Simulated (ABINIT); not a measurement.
The system is BaRuO3.

```
CELL_PARAMETERS angstrom
4.06367 0.00000 0.00000
0.00000 4.06367 0.00000
0.00000 0.00000 4.06367
ATOMIC_POSITIONS crystal
Ba 0.00000 0.00000 0.00000
Ru 0.50000 0.50000 0.50000
O 0.00000 0.50000 0.50000
O 0.50000 0.00000 0.50000
O 0.50000 0.50000 0.00000
```

The cell is a database's computed one.

* Program: ABINIT 10.8.3 (patched build)
* Task: relaxation of cell and atoms
* Functional: PBE
* Potentials or basis: JTH PAW PBE v2.0
* Cutoff: 626 eV
* k mesh: 5 × 5 × 5
* Occupations: fermi-dirac, width 0.05 eV
* Spin: spin-orbit coupling, no magnetisation

At the start: pressure -2.9 GPa; volume 13.42 Å³/atom.

Q: How do energy, volume and symmetry change on relaxing?

A: Over 4 steps the energy falls by 2.3 meV/atom and the volume is 13.17 Å³/atom (-1.9 %); space group Pm-3m (No. 221, to 0.05 Å).

The path:
```csv
step,energy change (eV),largest force (eV/Å),pressure (GPa),volume (Å³)
1,0.0000,0.0000,-2.87,67.10
2,-0.0082,0.0000,-1.56,66.52
3,-0.0114,0.0000,0.04,65.83
4,-0.0115,0.0000,0.00,65.85
```

Final structure:
```xyz
5
Lattice="4.0381 0.0000 0.0000 0.0000 4.0381 0.0000 0.0000 0.0000 4.0381" Properties=species:S:1:pos:R:3 pbc="T T T"
Ba    0.0000    0.0000    0.0000
Ru    2.0191    2.0191    2.0191
O     0.0000    2.0191    2.0191
O     2.0191    0.0000    2.0191
O     2.0191    2.0191    0.0000
```

Caveat: this set's barium file shifts pressures by 1.5 GPa and gaps by 0.1 eV against other sets.

The PBE cell relaxation with spin-orbit coupling behind this (5 atoms in its input) took 10 min of wall time on one thread of Arm Neoverse V1. The command was `abinit run.abi > log 2>&1`. The host was shared, so the time is rough.
